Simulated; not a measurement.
All cells below were computed with PBE (plane-wave PAW, no spin polarisation, atoms fixed as given).

Question: Rank them by the largest force on an atom, smallest first.
A.
SiCl3 (420 eV, 6×6×5 mesh on the cell that ran, as a rule the primitive one, fermi-dirac 0.1 eV)
```
Si Cl
1.0
     6.41240    0.00000    0.00000
    -3.20620    5.55331    0.00000
     0.00000    0.00000    6.89594
Si Cl
2 6
Direct
  0.33330 0.66670 0.25000
  0.66660 0.33330 0.75000
  0.33330 0.00000 0.25000
  0.33330 0.33330 0.75000
  0.00000 0.33330 0.25000
  0.66670 0.00000 0.75000
  0.66670 0.66670 0.25000
  0.00000 0.66670 0.75000
```
B.
Rb2TiF6 (420 eV, 5×5×5 mesh on the cell that ran, as a rule the primitive one, fermi-dirac 0.1 eV)
Space group P-3m1 (No. 164). a = 5.952 Å, b = 5.952 Å, c = 4.840 Å, α = 90.00°, β = 90.00°, γ = 120.00°
| atom | site | symmetry | x | y | z |
| --- | --- | --- | --- | --- | --- |
| Rb | 2d | 3m. | 0.6667 | 0.3333 | 0.6925 |
| Ti | 1a | -3m. | 0.0000 | 0.0000 | 0.0000 |
| F | 6i | .m. | 0.3110 | 0.1555 | 0.2224 |
C.
Cs2NaYCl6 (420 eV, 4×4×4 mesh on the cell that ran, as a rule the primitive one, fermi-dirac 0.0109 eV)
```cif
data_structure
_symmetry_space_group_name_H-M 'Fm-3m'
_symmetry_Int_Tables_number 225
_cell_length_a 10.7587
_cell_length_b 10.7587
_cell_length_c 10.7587
_cell_angle_alpha 90.000
_cell_angle_beta 90.000
_cell_angle_gamma 90.000
_cell_volume 1245.31
loop_
_atom_site_label
_atom_site_type_symbol
_atom_site_symmetry_multiplicity
_atom_site_Wyckoff_symbol
_atom_site_fract_x
_atom_site_fract_y
_atom_site_fract_z
_atom_site_occupancy
Cs1 Cs 8 c 0.25000 0.75000 0.75000 1
Y1 Y 4 a 0.00000 0.00000 0.00000 1
Cl1 Cl 24 e 0.24390 0.00000 0.00000 1
Na1 Na 4 b 0.50000 0.00000 0.00000 1
```

Answer: C (0.03 eV/Å), A (0.17 eV/Å), B (0.86 eV/Å).

Origins: Rb2TiF6, a known structure type with other elements, at an estimated volume; SiCl3, a known structure type with other elements, at an estimated volume; Cs2NaYCl6, a database entry at a rescaled volume. Caveats for one or more cells: many states at the Fermi level without spin polarisation, so a magnetic state may lie lower.

Timing: 3 timed runs behind this (inputs of 8 to 10 atoms) took 66 s to 1.7 min of wall time each, on one thread (processor not recorded). The program was a development build.
